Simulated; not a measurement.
Relaxing Ta2CS2

Method: DFT PBEsol, scalar-relativistic, plane waves, PAW.

The start is a database structure of Ta2CS2, space group R-3m (No. 166).

The final relaxation ran on this input, with the default PAW datasets:

```yaml
crystal:
  lattice:
    - [1.6439214116, 0.9491184695, 8.8648182463]
    - [-1.6439214116, 0.9491184695, 8.8648182463]
    - [0.0, -1.8982369391, 8.8648182463]
  atoms:
    - { symbol: Ta, position: [0.6221631, 0.6221631, 0.6221631] }
    - { symbol: Ta, position: [0.3778369, 0.3778369, 0.3778369] }
    - { symbol: C, position: [0.0, 0.0, 0.0] }
    - { symbol: S, position: [0.77142196, 0.77142196, 0.77142196] }
    - { symbol: S, position: [0.22857804, 0.22857804, 0.22857804] }
basis:
  ecutwfc: 420
kpoints:
  mp_grid: { grid: [12, 12, 12] }
hamiltonian:
  xc: pbesol
scf:
  occupations: { method: gaussian, width: 0.1 }
output:
  forces: true
  stress: true
  eigenvalues: true
relax:
  adjacent_minimum: "off"
  f_tol: 0.01
  max_steps: 80
  cell: { stress_tol: 0.05 }
```

Launched as:

```bash
dft run input.yaml --threads 1 --pin off --max-ram 2560MiB --backend cpu --events-out ev --progress --plain --runs-dir out
```

It took 2.6 min on 1 thread of Arm Neoverse V1 (shared host), peak memory 0.59 GiB.

End of the output:

```
SCF converged after 6 iterations
Free energy (F): -21634.537648 eV
Harris-Foulkes:  -21634.537648 eV  (|F-HF|=1.09e-11)
Internal energy: -21634.531558 eV  (E = F + TS)
E sigma→0 (E₀):  -21634.534603 eV
Entropy (-TS):   -0.006090 eV (-1.218 meV/atom)
Fermi energy:    12.884346 eV
--- Per-component energies (eV) ---
  E_band       = -305.593243
  E_kinetic    = 1037.445468
  E_local      = -3251.086051  (includes V_loc(G=0)·N_el)
  E_nonlocal   = 118.483522
  E_hartree    = 1341.287391
  E_xc         = -676.615451
  E_vxc        = -645.183206  (∫ρ·V_xc dr)
  E_paw        = -17809.013269  (= ΣΔE_a)
  E_vpaw       = -247.828047  (= ΣTr[D̂ρ^β])
  E_aug_tail   = 0.000282  (compensation charges beyond the density's cutoff)
  E_ewald      = -2395.605742
  E_core_change = 0.572292  (= ΣΔE_core)
  E_smearing   = -0.006090  (= −TS)
  E_closure    = 0.000000  (closes the sum)
  Σ components = -21634.537648   (vs F -21634.537648, Δ=0.00e0)
--- Forces (eV/Å), atoms counted from 1 ---
  atom   1  Ta     0.00000000     0.00000000     0.00347123
  atom   2  Ta     0.00000000     0.00000000    -0.00347123
  atom   3  C      0.00000000     0.00000000     0.00000000
  atom   4  S      0.00000000     0.00000000     0.00245350
  atom   5  S      0.00000000     0.00000000    -0.00245350
  max |Σ_I F_I| component: 2.31e-18 eV/Å
--- Stress (GPa, compression-positive) ---
       -0.004762       0.000000       0.000000
        0.000000      -0.004762       0.000000
        0.000000       0.000000      -0.029858
  P = ⅓ Tr σ = -0.0131 GPa (-0.131 kbar)
--- Relaxed structure (6 steps of the walk, 5 accepted, 1 SCFs on fresh bases) ---
  F+E_penalty+E_count = -21634.53764812 eV   max|allowed force component| = 3.471e-3 eV/Å   (the final SCF, on the basis selected at the relaxed cell)
  cell:  # Å, volume = 79.2879 Å³
    - [1.624374, 0.937833, 8.674499]
    - [-1.624374, 0.937833, 8.674499]
    - [0.000000, -1.875665, 8.674499]
  atoms:
    - { symbol: Ta, position: [0.621366, 0.621366, 0.621366] }
    - { symbol: Ta, position: [0.378634, 0.378634, 0.378634] }
    - { symbol: C, position: [0.000000, 0.000000, 0.000000] }
    - { symbol: S, position: [0.774190, 0.774190, 0.774190] }
    - { symbol: S, position: [0.225810, 0.225810, 0.225810] }
```

Total energies depend on the potentials used, so only differences within one code and one set of settings carry meaning.

The result has space group R-3m (No. 166). Ta is coordinated by 3 C at 2.22 Å and 3 S at 2.48 Å; around C lie 6 Ta at 2.22 Å; around S lie 3 Ta at 2.48 Å.

Against the elements it lies at -1.01 eV/atom. Formation energies are uncorrected and refer to the elements' standard structures at the same level.

For metals, differences of a few meV/atom aren't resolved. Weakly bound directions are ill-defined at this level, which has no dispersion term. Spin–orbit coupling is left out.

Symmetry constrained the relaxation, so the result can be a saddle point.